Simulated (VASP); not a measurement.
The system is NaTaO3.

```
Ta Na O
1.0
     3.93100    0.00000    0.00000
     0.00000    3.93100    0.00000
     0.00000    0.00000    3.93100
Ta Na O
1 1 3
Direct
  0.50000 0.50000 0.50000
  0.00000 0.00000 0.00000
  0.50000 0.00000 0.50000
  0.00000 0.50000 0.50000
  0.50000 0.50000 0.00000
```

* Program: VASP 6.6.1
* Task: single point
* Functional: PBE
* Potentials or basis: VASP PAW PBE potentials, release 64 (Ta_pv, Na_pv, O)
* Cutoff: 520 eV
* k mesh: 7 × 7 × 7
* Occupations: fermi-dirac, width 0.05 eV
* Spin: no spin polarisation

On this cell: pressure 7.9 GPa; largest force zero by symmetry; band gap on the k mesh 2.42 eV, indirect (least direct gap 3.09 eV).

The same run follows on a disturbed copy (atoms moved at random, drawn with an rms of 0.05 Å):

```
Ta Na O
1.0
     3.93100    0.00000    0.00000
     0.00000    3.93100    0.00000
     0.00000    0.00000    3.93100
Ta Na O
1 1 3
Direct
  0.50201 0.49454 0.51052
  0.00149 0.99992 0.00284
  0.51664 0.00887 0.51059
  0.00700 0.50435 0.50389
  0.49390 0.49852 0.99920
```

Question: What changes?

Answer: The energy moves by +6.8 meV/atom; pressure 8.6 GPa; largest force 0.808 eV/Å; band gap on the k mesh 2.48 eV, indirect (least direct gap 3.16 eV).

Forces in eV/Å, atoms in the order of the input:
```
Ta   0.102  0.385 -0.336
Na  -0.001 -0.022  0.023
O   -0.005 -0.779 -0.214
O   -0.232  0.187 -0.173
O    0.135  0.228  0.700
```

Stress tensor (GPa, compression positive):
```
 8.08 -0.08  0.00
-0.08  8.93  0.12
 0.00  0.12  8.71
```

Caveats: spin-orbit coupling is left out, which moves the levels of the heavy elements; an odd mesh through Γ misses points on the zone boundary, where band edges often lie.

Of two timed runs behind this (PBE single point; inputs of 5 atoms), the shorter took 53 s of wall time and the longer 4.9 min, on one MPI rank of Intel Xeon Platinum 8375C (Ice Lake). Launch command: `mpirun -np 1 vasp_std > vasp.out`. The hosts were shared with other jobs, which can slow a run.
